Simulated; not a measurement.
# Ti: a line through an energy map

One line of a two-coordinate grid on Ti (Im-3m, No. 229; 2 atoms in the cell): amplitude of mode 4 (214 cm⁻¹) is varied, at amplitude of mode 5 (214 cm⁻¹) = 0.000 Å.

Program: an electronic-structure code. Level of theory: DFT PBE, scalar-relativistic, plane waves, PAW. These are calculated values, not measurements.

4 further runs of the same task are left out: 1 that didn't finish, 3 set aside as unsound or not needed.

## 1. The structure to begin with

It takes space group Im-3m (No. 229, cubic). The conventional cell has a = 3.255 Å, b = 3.255 Å, c = 3.255 Å, α = 90.00°, β = 90.00°, γ = 90.00°. Ti (site symmetry m-3m) has 8 Ti at 2.82 Å as nearest neighbours.

As a file:

```
Ti
1.0
    -1.62762    1.62762    1.62762
     1.62762   -1.62762    1.62762
     1.62762    1.62762   -1.62762
Ti
1
Direct
  0.00000 0.00000 0.00000
```

This cell was relaxed beforehand with the same method: volume 17.25 Å³/atom, gap on the mesh none (metal).

## 2. The scan

The energy is mapped over two normal modes frozen in (zone-centre modes of the cell shown, which folds in the wave vector (1/2, 1/2, 1/2) of the primitive cell).

- amplitude of mode 4 (214 cm⁻¹), largest displacement: 11 values from −0.193 to 0.193 Å
- amplitude of mode 5 (214 cm⁻¹), largest displacement: 11 values from −0.193 to 0.193 Å

Nothing else is relaxed (the cell and all other modes fixed). Energies count from the relaxed high-symmetry cell. Points are written as (first, second).

The modes come from a phonon run on the reference cell, made beforehand.

Displacement patterns for an amplitude of 1 (Å):

| atom | x1 | y1 | z1 | x2 | y2 | z2 |
| --- | --- | --- | --- | --- | --- | --- |
| Ti1 | 1.000 | 0.000 | 0.000 | 0.000 | 1.000 | 0.000 |
| Ti2 | -1.000 | 0.000 | 0.000 | 0.000 | -1.000 | 0.000 |

## 3. The run at (−0.193 Å, 0.000 Å)

input.yaml

```yaml
crystal:
  lattice:
    - [0.0, -3.2552372153, 0.0]
    - [-3.2552372153, 0.0, 0.0]
    - [0.0, 0.0, -3.2552372153]
  atoms:
    - { symbol: Ti, position: [0.5, 0.559289074, 0.5] }
    - { symbol: Ti, position: [0.0, -0.059289074, 0.0] }
basis:
  ecutwfc: 520.0
kpoints:
  mp_grid: { grid: [14, 14, 14] }
hamiltonian:
  xc: pbe
  pseudopotentials: { kind: paw, paw: { folder: soft_1 } }
scf:
  occupations: { method: gaussian, width: 0.15 }
output:
  forces: true
  stress: true
  eigenvalues: true
```

Run with:

```bash
$ dft run input.yaml --threads 2 --pin off --max-ram 4096MiB --backend cpu --events-out ev --progress --plain --runs-dir out
```

The program printed, shortened:

```text
Warning: RAYON_NUM_THREADS=2 ignored (pool sized by the plan → 2); use --threads N
[...]
Pseudopotentials: kind: paw
Pseudopotential: Ti, paw, valence charge 12, recommended cutoff 420 eV (normal), <dir>
Functional definition: PBE
[...]
Crystal: 2 atoms, lattice volume = 34.494 Å³
Basis set: ecut = 520 eV, 925 PW (Γ), exchange–correlation on 50×50×50 points (8 copies of the dense FFT grid, shifted against one another)
Bands: 16, of which v1, the nominal top of the filled ones, is band 12 counted from 1 (11 counted from 0)
Symmetry: 16 space group operations
Space group: P4/nmm (ITA 129), of the structure as read, at distance tolerance 3.3e-5 Å
k-points: 288 of 2744
[...]
SCF iter   1: F=—  HF=-4999.115044 eV  |F-HF|=—  |Δ(HF+E_count)|=         —  Δρ=5.02e-2  dr2=9.69e-1  ethr=3.10e-3  ⟨swp⟩=3.5  Hψ=18084  notcnv=0
[...]
SCF iter   7: F=-4998.800513 eV  HF=-4998.800513 eV  |F-HF|=4.86e-9  |Δ(HF+E_count)|=   4.47e-7  Δρ=5.41e-6  dr2=7.97e-9  ethr=4.17e-10  ⟨swp⟩=3.0  Hψ=18160  notcnv=0
the search or the solves at the SCF's close seem to have found levels that the self-consistency loop had missed (the run counts 5). By its estimate they hold under 1e-12 electrons; where the run keeps them, the occupations were computed again with them
[...]
SCF converged after 7 iterations
Free energy (F): -4998.800513 eV
[...]
E sigma→0 (E₀):  -4998.774734 eV
Entropy (-TS):   -0.051559 eV (-25.779 meV/atom)
Fermi energy:    13.108516 eV
[...]
--- Forces (eV/Å), atoms counted from 1 ---
  atom   1  Ti     1.76835621     0.00000000     0.00000000
  atom   2  Ti    -1.76835621    -0.00000000     0.00000000
[...]
--- Stress (GPa, compression-positive) ---
       -0.582827       0.000000       0.000000
        0.000000       5.061582       0.000000
        0.000000       0.000000       5.061582
  P = ⅓ Tr σ = 3.1801 GPa (31.801 kbar)
--- Band table (eV; the first three rows and the last of 288) ---
  k-point 0: bands = ["-43.3265", "-43.0158", "-19.7238", "-19.7238", "-19.6029", "-19.2133", "-19.0814", "-19.0814", "7.2672", "10.7689", "11.2929", "13.7596", "14.4180", "14.4180", "15.1066", "16.2271"]
[...]
```

It took 14 s on 2 threads of Arm Neoverse N1, shared host; peak memory 0.45 GiB.

That is 0.343 eV from the zero.

## 4. Point (−0.154 Å, 0.000 Å)

input.yaml: that of step 3 with these lines changed.

```diff
@@ -6,4 +6,4 @@
   atoms:
-    - { symbol: Ti, position: [0.5, 0.559289074, 0.5] }
-    - { symbol: Ti, position: [0.0, -0.059289074, 0.0] }
+    - { symbol: Ti, position: [0.5, 0.5474312592, 0.5] }
+    - { symbol: Ti, position: [0.0, -0.0474312592, 0.0] }
 basis:
```

Run with:

```bash
$ dft run input.yaml --threads 2 --pin off --max-ram 4096MiB --backend cpu --events-out ev --progress --plain --runs-dir out
```

The program printed, shortened:

```text
Warning: RAYON_NUM_THREADS=2 ignored (pool sized by the plan → 2); use --threads N
[...]
[... 3 set-up lines as earlier in the session ...]
[...]
Crystal: 2 atoms, lattice volume = 34.494 Å³
Basis set: ecut = 520 eV, 925 PW (Γ), exchange–correlation on 50×50×50 points (8 copies of the dense FFT grid, shifted against one another)
Bands: 16, of which v1, the nominal top of the filled ones, is band 12 counted from 1 (11 counted from 0)
[... 2 set-up lines as earlier in the session ...]
k-points: 288 of 2744
[...]
SCF iter   1: F=—  HF=-4999.255105 eV  |F-HF|=—  |Δ(HF+E_count)|=         —  Δρ=5.18e-2  dr2=1.03e0  ethr=3.10e-3  ⟨swp⟩=3.4  Hψ=18182  notcnv=0
[...]
the search or the solves at the SCF's close seem to have found levels that the self-consistency loop had missed (the run counts 4). By its estimate they hold under 1e-12 electrons; where the run keeps them, the occupations were computed again with them
[...]
SCF converged after 8 iterations
Free energy (F): -4998.926132 eV
[...]
E sigma→0 (E₀):  -4998.900848 eV
Entropy (-TS):   -0.050568 eV (-25.284 meV/atom)
Fermi energy:    13.114535 eV
[...]
--- Forces (eV/Å), atoms counted from 1 ---
  atom   1  Ti     1.46493360     0.00000000     0.00000000
  atom   2  Ti    -1.46493360    -0.00000000     0.00000000
[...]
--- Stress (GPa, compression-positive) ---
        0.534554       0.000000       0.000000
        0.000000       3.200265       0.000000
        0.000000       0.000000       3.200265
  P = ⅓ Tr σ = 2.3117 GPa (23.117 kbar)
--- Band table (eV; the first three rows and the last of 288) ---
  k-point 0: bands = ["-43.3212", "-43.0388", "-19.6985", "-19.6985", "-19.6196", "-19.1985", "-19.1165", "-19.1165", "7.2457", "10.8602", "11.1926", "13.8991", "14.3219", "14.3219", "15.3715", "16.1217"]
[...]
```

Run time: 16 s. Hardware: 2 threads of Arm Neoverse N1, shared host; peak memory 0.45 GiB.

That is 0.217 eV from the zero.

## 5. Changing settings: mp_grid.grid [21, 21, 21], xc pbesol, accuracy high, ecutwfc left out

input.yaml: that of step 4 with these lines changed.

```diff
@@ -8,8 +8,6 @@
     - { symbol: Ti, position: [0.0, -0.0474312592, 0.0] }
-basis:
-  ecutwfc: 520.0
 kpoints:
-  mp_grid: { grid: [14, 14, 14] }
+  mp_grid: { grid: [21, 21, 21] }
 hamiltonian:
-  xc: pbe
+  xc: pbesol
   pseudopotentials: { kind: paw, paw: { folder: soft_1 } }
@@ -19,3 +17,4 @@
   forces: true
+  eigenvalues: true
   stress: true
-  eigenvalues: true
+accuracy: high
```

Run with:

```bash
$ dft run input.yaml --threads 2 --pin off --max-ram 4096MiB --backend cpu --events-out ev --progress --plain --runs-dir out
```

The program printed, shortened:

```text
Warning: <dir> the record states the generating functional pbe (its physics header spells it `PBE`), which answers neither for hamiltonian.xc's functional nor for the pbesol family's — results may be inconsistent (PPs are generated against a specific XC)
Warning: RAYON_NUM_THREADS=2 ignored (pool sized by the plan → 2); use --threads N
[...]
[... 2 set-up lines as earlier in the session ...]
Functional definition: PBEsol
[...]
Crystal: 2 atoms, lattice volume = 34.494 Å³
Basis set: ecut = 420 eV, 691 PW (Γ), exchange–correlation on 50×50×50 points (8 copies of the dense FFT grid, shifted against one another)
Bands: 16, of which v1, the nominal top of the filled ones, is band 12 counted from 1 (11 counted from 0)
[... 2 set-up lines as earlier in the session ...]
k-points: 726 of 9261
[...]
the search or the solves at the SCF's close seem to have found levels that the self-consistency loop had missed (the run counts 1). By its estimate they hold under 1e-12 electrons; where the run keeps them, the occupations were computed again with them
[...]
SCF converged after 9 iterations
Free energy (F): -4947.390197 eV
[...]
E sigma→0 (E₀):  -4947.365014 eV
Entropy (-TS):   -0.050367 eV (-25.183 meV/atom)
Fermi energy:    12.983272 eV
[...]
--- Forces (eV/Å), atoms counted from 1 ---
  atom   1  Ti     1.39852965     0.00000000     0.00000000
  atom   2  Ti    -1.39852965    -0.00000000     0.00000000
[...]
--- Stress (GPa, compression-positive) ---
       -3.749066       0.000000       0.000000
        0.000000      -1.380942       0.000000
        0.000000       0.000000      -1.380942
  P = ⅓ Tr σ = -2.1703 GPa (-21.703 kbar)
--- Band table (eV; the first three rows and the last of 726) ---
  k-point 0: bands = ["-43.2191", "-42.9311", "-19.6984", "-19.6984", "-19.6185", "-19.1909", "-19.1076", "-19.1076", "7.1107", "10.7299", "11.0635", "13.7649", "14.1883", "14.1883", "15.2526", "16.0058"]
[...]
```

Run time: 29 s. Hardware: 2 threads of Arm Neoverse N1, shared host; peak memory 0.6 GiB.

| run | ending | energy change | pressure (GPa) | gap (eV) | force (eV/Å) | cycles | time |
| --- | --- | --- | --- | --- | --- | --- | --- |
| step 4 | converged | - | 2.3 | 0.00 | 1.46 | 8 | 16 s |
| variant | converged | not comparable | -2.2 | 0.00 | 1.40 | 9 | 29 s |

After a change of functional the difference of the totals has no physical meaning; the pressure goes from 2.3 to -2.2 GPa and the largest force goes from 1.46 to 1.40 eV/Å. The k-point mesh, accuracy level and cutoff changed too. Cost: 9 SCF cycles against 8, 29 s against 16 s.

## 6. Point (−0.116 Å, 0.000 Å)

input.yaml: that of step 4 with these lines changed.

```diff
@@ -6,4 +6,4 @@
   atoms:
-    - { symbol: Ti, position: [0.5, 0.5474312592, 0.5] }
-    - { symbol: Ti, position: [0.0, -0.0474312592, 0.0] }
+    - { symbol: Ti, position: [0.5, 0.5355734444, 0.5] }
+    - { symbol: Ti, position: [0.0, -0.0355734444, 0.0] }
 basis:
```

Run with:

```bash
$ dft run input.yaml --threads 2 --pin off --max-ram 4096MiB --backend cpu --events-out ev --progress --plain --runs-dir out
```

The program printed, shortened:

```text
Warning: RAYON_NUM_THREADS=2 ignored (pool sized by the plan → 2); use --threads N
[...]
[... 3 set-up lines as earlier in the session ...]
[...]
Crystal: 2 atoms, lattice volume = 34.494 Å³
Basis set: ecut = 520 eV, 925 PW (Γ), exchange–correlation on 50×50×50 points (8 copies of the dense FFT grid, shifted against one another)
Bands: 16, of which v1, the nominal top of the filled ones, is band 12 counted from 1 (11 counted from 0)
[... 2 set-up lines as earlier in the session ...]
k-points: 288 of 2744
[...]
SCF iter   1: F=—  HF=-4999.362141 eV  |F-HF|=—  |Δ(HF+E_count)|=         —  Δρ=5.30e-2  dr2=1.07e0  ethr=3.10e-3  ⟨swp⟩=3.3  Hψ=18077  notcnv=0
[...]
the search or the solves at the SCF's close seem to have found levels that the self-consistency loop had missed (the run counts 2). By its estimate they hold under 1e-12 electrons; where the run keeps them, the occupations were computed again with them
[...]
SCF converged after 7 iterations
Free energy (F): -4999.024658 eV
[...]
E sigma→0 (E₀):  -4998.999753 eV
Entropy (-TS):   -0.049809 eV (-24.904 meV/atom)
Fermi energy:    13.126230 eV
[...]
--- Forces (eV/Å), atoms counted from 1 ---
  atom   1  Ti     1.08075039     0.00000000     0.00000000
  atom   2  Ti    -1.08075039    -0.00000000     0.00000000
[...]
--- Stress (GPa, compression-positive) ---
        0.716428       0.000000       0.000000
        0.000000       1.797950       0.000000
        0.000000       0.000000       1.797950
  P = ⅓ Tr σ = 1.4374 GPa (14.374 kbar)
--- Band table (eV; the first three rows and the last of 288) ---
  k-point 0: bands = ["-43.3218", "-43.0616", "-19.6828", "-19.6828", "-19.6379", "-19.1931", "-19.1480", "-19.1480", "7.2281", "10.9288", "11.1144", "14.0061", "14.2444", "14.2444", "15.5963", "16.0355"]
[...]
```

Wall time 14 s (2 threads of Arm Neoverse N1, shared host); peak memory 0.45 GiB.

That is 0.119 eV from the zero.

## 7. The run at (−0.077 Å, 0.000 Å)

input.yaml: that of step 6 with these lines changed.

```diff
@@ -6,4 +6,4 @@
   atoms:
-    - { symbol: Ti, position: [0.5, 0.5355734444, 0.5] }
-    - { symbol: Ti, position: [0.0, -0.0355734444, 0.0] }
+    - { symbol: Ti, position: [0.5, 0.5237156296, 0.5] }
+    - { symbol: Ti, position: [0.0, -0.0237156296, 0.0] }
 basis:
```

Run with:

```bash
$ dft run input.yaml --threads 2 --pin off --max-ram 4096MiB --backend cpu --events-out ev --progress --plain --runs-dir out
```

The program printed, shortened:

```text
Warning: RAYON_NUM_THREADS=2 ignored (pool sized by the plan → 2); use --threads N
[...]
[... 3 set-up lines as earlier in the session ...]
[...]
Crystal: 2 atoms, lattice volume = 34.494 Å³
Basis set: ecut = 520 eV, 925 PW (Γ), exchange–correlation on 50×50×50 points (8 copies of the dense FFT grid, shifted against one another)
Bands: 16, of which v1, the nominal top of the filled ones, is band 12 counted from 1 (11 counted from 0)
[... 2 set-up lines as earlier in the session ...]
k-points: 288 of 2744
[...]
SCF iter   1: F=—  HF=-4999.434416 eV  |F-HF|=—  |Δ(HF+E_count)|=         —  Δρ=5.37e-2  dr2=1.09e0  ethr=3.10e-3  ⟨swp⟩=3.3  Hψ=17920  notcnv=0
[...]
the search or the solves at the SCF's close seem to have found levels that the self-consistency loop had missed (the run counts 2). By its estimate they hold under 1e-12 electrons; where the run keeps them, the occupations were computed again with them
[...]
SCF converged after 7 iterations
Free energy (F): -4999.092693 eV
[...]
E sigma→0 (E₀):  -4999.067642 eV
Entropy (-TS):   -0.050101 eV (-25.050 meV/atom)
Fermi energy:    13.136470 eV
[...]
--- Forces (eV/Å), atoms counted from 1 ---
  atom   1  Ti     0.68468292     0.00000000     0.00000000
  atom   2  Ti    -0.68468292    -0.00000000     0.00000000
[...]
--- Stress (GPa, compression-positive) ---
        0.438252       0.000000       0.000000
        0.000000       0.843376       0.000000
        0.000000       0.000000       0.843376
  P = ⅓ Tr σ = 0.7083 GPa (7.083 kbar)
--- Band table (eV; the first three rows and the last of 288) ---
  k-point 0: bands = ["-43.3245", "-43.0802", "-19.6737", "-19.6737", "-19.6531", "-19.1919", "-19.1727", "-19.1727", "7.2152", "10.9762", "11.0587", "14.0816", "14.1881", "14.1881", "15.7705", "15.9716"]
[...]
```

Wall time 14 s (2 threads of Arm Neoverse N1, shared host); peak memory 0.44 GiB.

On the map this point reads 0.051 eV.

## 8. Point (−0.039 Å, 0.000 Å)

input.yaml: that of step 7 with these lines changed.

```diff
@@ -6,4 +6,4 @@
   atoms:
-    - { symbol: Ti, position: [0.5, 0.5237156296, 0.5] }
-    - { symbol: Ti, position: [0.0, -0.0237156296, 0.0] }
+    - { symbol: Ti, position: [0.5, 0.5118578148, 0.5] }
+    - { symbol: Ti, position: [0.0, -0.0118578148, 0.0] }
 basis:
@@ -21 +21,5 @@
   eigenvalues: true
+  write_density: true
+  write_potential: true
+  elf: true
+  volumetric_format: npy
```

Run with:

```bash
$ dft run input.yaml --threads 2 --pin off --max-ram 4096MiB --backend cpu --events-out ev --progress --plain --runs-dir out
```

The program printed, shortened:

```text
Warning: RAYON_NUM_THREADS=2 ignored (pool sized by the plan → 2); use --threads N
[...]
[... 3 set-up lines as earlier in the session ...]
[...]
Crystal: 2 atoms, lattice volume = 34.494 Å³
Basis set: ecut = 520 eV, 925 PW (Γ), exchange–correlation on 50×50×50 points (8 copies of the dense FFT grid, shifted against one another)
Bands: 16, of which v1, the nominal top of the filled ones, is band 12 counted from 1 (11 counted from 0)
[... 2 set-up lines as earlier in the session ...]
k-points: 288 of 2744
[...]
SCF iter   1: F=—  HF=-4999.474618 eV  |F-HF|=—  |Δ(HF+E_count)|=         —  Δρ=5.40e-2  dr2=1.10e0  ethr=3.10e-3  ⟨swp⟩=3.2  Hψ=17882  notcnv=0
[...]
SCF iter   7: F=-4999.131283 eV  HF=-4999.131283 eV  |F-HF|=9.32e-10  |Δ(HF+E_count)|=   4.57e-8  Δρ=3.10e-6  dr2=1.45e-9  ethr=4.17e-10  ⟨swp⟩=7.4  Hψ=28149  notcnv=0
[...]
SCF converged after 7 iterations
Free energy (F): -4999.131283 eV
[...]
E sigma→0 (E₀):  -4999.105722 eV
Entropy (-TS):   -0.051122 eV (-25.561 meV/atom)
Fermi energy:    13.142268 eV
[...]
--- Forces (eV/Å), atoms counted from 1 ---
  atom   1  Ti     0.32222181     0.00000000     0.00000000
  atom   2  Ti    -0.32222181    -0.00000000     0.00000000
[...]
--- Stress (GPa, compression-positive) ---
        0.167081       0.000000       0.000000
        0.000000       0.271227       0.000000
        0.000000       0.000000       0.271227
  P = ⅓ Tr σ = 0.2365 GPa (2.365 kbar)
--- Band table (eV; the first three rows and the last of 288) ---
  k-point 0: bands = ["-43.3266", "-43.0918", "-19.6685", "-19.6685", "-19.6629", "-19.1920", "-19.1878", "-19.1878", "7.2073", "11.0044", "11.0254", "14.1272", "14.1542", "14.1542", "15.8819", "15.9328"]
[...]
```

It took 15 s on 2 threads of Arm Neoverse N1, shared host; peak memory 0.45 GiB.

Density in a lattice plane of the grid's cell (edges 3.26 and 3.26 Å, at 0.512 of the third edge), which holds Ti.

Values in e/Å³, 12 rows by 12 columns:
```
 0.18  0.18  0.18  0.18  0.19  0.19  0.19  0.19  0.19  0.18  0.18  0.18
 0.18  0.18  0.18  0.19  0.22  0.26  0.28  0.26  0.22  0.19  0.18  0.18
 0.18  0.18  0.19  0.25  0.44  0.81  1.03  0.81  0.44  0.25  0.19  0.18
 0.18  0.19  0.22  0.44  1.39  3.27  4.28  3.27  1.39  0.44  0.22  0.19
 0.18  0.19  0.26  0.81  3.27  7.44  9.33  7.44  3.27  0.81  0.26  0.19
 0.18  0.19  0.28  1.03  4.28  9.33 11.41  9.33  4.28  1.03  0.28  0.19
 0.18  0.19  0.26  0.81  3.27  7.44  9.33  7.44  3.27  0.81  0.26  0.19
 0.18  0.19  0.22  0.44  1.39  3.27  4.28  3.27  1.39  0.44  0.22  0.19
 0.18  0.18  0.19  0.25  0.44  0.81  1.03  0.81  0.44  0.25  0.19  0.18
 0.18  0.18  0.18  0.19  0.22  0.26  0.28  0.26  0.22  0.19  0.18  0.18
 0.18  0.18  0.18  0.18  0.19  0.19  0.19  0.19  0.19  0.18  0.18  0.18
 0.18  0.18  0.18  0.18  0.18  0.18  0.18  0.18  0.18  0.18  0.18  0.18
```
Columns run along the first of these edges and rows up along the second, over one cell in 12 and 12 even steps from the bottom left corner. Atoms in the plane (fractional): Ti at (0.50, 0.50).

ELF in the same plane.

Values, 12 rows by 12 columns:
```
0.47 0.50 0.53 0.51 0.43 0.34 0.31 0.34 0.43 0.51 0.53 0.50
0.54 0.53 0.46 0.31 0.18 0.13 0.13 0.13 0.18 0.31 0.46 0.53
0.59 0.51 0.31 0.15 0.18 0.31 0.36 0.31 0.18 0.15 0.31 0.51
0.56 0.43 0.18 0.18 0.46 0.66 0.69 0.66 0.46 0.18 0.18 0.43
0.51 0.34 0.13 0.31 0.66 0.73 0.70 0.73 0.66 0.31 0.13 0.34
0.49 0.31 0.13 0.36 0.69 0.70 0.61 0.70 0.69 0.36 0.13 0.31
0.51 0.34 0.13 0.31 0.66 0.73 0.70 0.73 0.66 0.31 0.13 0.34
0.56 0.43 0.18 0.18 0.46 0.66 0.69 0.66 0.46 0.18 0.18 0.43
0.59 0.51 0.31 0.15 0.18 0.31 0.36 0.31 0.18 0.15 0.31 0.51
0.54 0.53 0.46 0.31 0.18 0.13 0.13 0.13 0.18 0.31 0.46 0.53
0.47 0.50 0.53 0.51 0.43 0.34 0.31 0.34 0.43 0.51 0.53 0.50
0.44 0.47 0.54 0.59 0.56 0.51 0.49 0.51 0.56 0.59 0.54 0.47
```
Columns run along the first of these edges and rows up along the second, over one cell in 12 and 12 even steps from the bottom left corner. Atoms in the plane (fractional): Ti at (0.50, 0.50).

Both are smooth fields of the valence electrons: close to the nuclei they are not physical.

Outside the cores ELF peaks at 0.63 between the atoms, 1.7 Å from Ti.

That is 0.012 eV from the zero.

## 9. Results

```
amplitude of mode 4 (214 cm⁻¹), largest displacement (Å)  step  energy (eV)  slope (eV per Å)  pressure (GPa)  largest force on an atom (eV/Å)
                                                  −0.193     3        0.343              −3.5            3.18                             1.77
                                                  −0.154     4        0.217              −2.9            2.31                             1.47
                                                  −0.116     6        0.119              −2.2            1.44                             1.08
                                                  −0.077     7        0.051              −1.4            0.71                             0.69
                                                  −0.039     8        0.012              −0.6            0.24                             0.32
                                                   0.000     –        0.000               0.0            0.07                             0.00
                                                   0.039     –        0.012               0.6            0.24                             0.32
                                                   0.077     –        0.051               1.4            0.71                             0.69
                                                   0.116     –        0.119               2.2            1.44                             1.08
                                                   0.154     –        0.217               2.9            2.31                             1.47
                                                   0.193     –        0.343               3.5            3.18                             1.77
```

Energies count from the relaxed high-symmetry cell. Rows without a step come from runs not printed here or follow by symmetry. Slopes come from the forces (and the stress, where the cell changes), not from differences of energies.

| run | outcome |
| --- | --- |
| step 5, run with mp_grid.grid [21, 21, 21], xc pbesol, accuracy high, ecutwfc left out (against step 4) | converged; the pressure goes from 2.3 to -2.2 GPa; the largest force goes from 1.46 to 1.40 eV/Å |

**Reading.** Along the line the energy is lowest at 0.000 Å, 0.000 eV from the zero. A fit to energies and slopes at the lowest point and its two neighbours puts the minimum at 0.0000 Å, with a curvature of about 16 eV per Å². The highest point computed, at −0.193 Å, lies 0.343 eV above the lowest. This is one cut through a surface in two coordinates; it holds the lowest point sampled, which need not be a minimum.
